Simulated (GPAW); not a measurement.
Input of a GPAW 26.7.0 run:

run.py

```python
from ase.eos import EquationOfState
from ase.io import Trajectory, read
from ase.units import GPa
from gpaw import GPAW, PW, setup_paths

setup_paths.insert(0, '.')

atoms = read('Ag.cif')

traj = Trajectory('eos.traj', 'w')
volumes, energies = [], []
for x in [0.94, 0.96, 0.98, 1.0, 1.02, 1.04, 1.06]:
    a = atoms.copy()
    a.set_cell(atoms.cell * x**(1 / 3), scale_atoms=True)
    calc = GPAW(mode=PW(600),
                xc='LDA',
                kpts={'size': (11, 11, 11), 'gamma': True},
                occupations={'name': 'fermi-dirac', 'width': 0.05},
                nbands=18,
                convergence={'density': 1e-05, 'energy': 1e-05},
                maxiter=150,
                txt=f'eos-{x:.2f}.txt')
    a.calc = calc
    energies.append(a.get_potential_energy(force_consistent=True))
    volumes.append(a.get_volume())
    p = -a.get_stress()[:3].mean() / GPa
    calc.write(f'eos-{x:.2f}.gpw')
    traj.write(a)
    print(f'{x:.2f} {volumes[-1]:10.4f} A^3 {energies[-1]:14.6f} eV {p:9.3f} GPa', flush=True)

v0, e0, B = EquationOfState(volumes, energies, eos='birchmurnaghan').fit()
print(f'V0 = {v0:.4f} A^3, E0 = {e0:.6f} eV, B0 = {B / GPa:.2f} GPa')
```

File Ag.cif:

```cif
data_Ag
_cell_length_a 2.88888475
_cell_length_b 2.88888475
_cell_length_c 2.88888475
_cell_angle_alpha 60.00000000
_cell_angle_beta 60.00000000
_cell_angle_gamma 60.00000000
_space_group_name_H-M_alt 'P1'
_space_group_name_Hall 'P 1'
_space_group_IT_number 1
loop_
_space_group_symop_operation_xyz
'x,y,z'
loop_
_atom_site_label
_atom_site_type_symbol
_atom_site_symmetry_multiplicity
_atom_site_Wyckoff_symbol
_atom_site_fract_x
_atom_site_fract_y
_atom_site_fract_z
_atom_site_occupancy
Ag1 Ag 1 a 0.0000000000 0.0000000000 0.0000000000 1
```

Potentials or basis: PAW data sets generated in the run's folder for this functional, pw.

Command:

```sh
$ gpaw-setup -f LDA Ag
$ OMP_NUM_THREADS=1 python run.py
```

Question: What does it give for the bulk modulus?

Answer: 141 GPa (rough).

Question: Predict the equilibrium volume.

Answer: 15.98 Å³/atom (rough: see the caveat).

Energy against volume, from the lowest point:
```csv
volume (Å³/atom),energy (meV/atom)
16.025,0.00
16.366,3.78
16.707,12.99
17.048,26.89
17.389,44.83
17.730,66.20
18.071,90.50
```

Caveat: the minimum lies near or beyond the end of the volumes run.

The LDA equation of state behind this took 49 s of wall time on one thread of Intel Xeon 6975P-C (Granite Rapids). The host was shared with other jobs, which can slow a run.
